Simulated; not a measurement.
Computed with DFT PBE, scalar-relativistic, plane waves, PAW. All cells share a 420 eV cutoff and Γ-centred k meshes spaced at most 0.3 Å⁻¹ (0.19 for metals, 2π included).

Temperature and zero-point effects are left out. The comparison covers the computed candidates alone. The k mesh leaves about 4 meV/atom of noise in metals. Spin–orbit coupling is left out. No run is spin-polarised.

(1) Order these relaxed structures of Hf3Si2 by energy, lowest first, with the energy over the lowest of them.
A.

Space group P-3m1 (No. 164). a = 4.025 Å, b = 4.025 Å, c = 7.199 Å, α = 90.00°, β = 90.00°, γ = 120.00°
```csv
atom,site,symmetry,x,y,z
Hf,1a,-3m.,0.0000,0.0000,0.0000
Hf,2d,3m.,0.3333,0.6667,0.6402
Si,2d,3m.,0.3333,0.6667,0.1970
```

B.

Space group P4/mbm (No. 127). a = 7.034 Å, b = 7.034 Å, c = 3.665 Å, α = 90.00°, β = 90.00°, γ = 90.00°
```
atom  site  symmetry       x       y       z
  Hf    4h      m.2m  0.6734  0.8266  0.5000
  Hf    2a     4/m..  0.5000  0.5000  0.0000
  Si    4g      m.2m  0.6239  0.1239  0.0000
```

Answers

(1) B (0 meV/atom), A (416 meV/atom).

Cost: 5 of the runs behind this (PBE cell relaxation; inputs of 2 to 10 atoms) needed 8.6 s to 16 min of wall time each (median 3.5 min), on 1 to 8 threads of various Arm Neoverse and Intel Xeon processors. The hosts were shared, and the program was a development build.
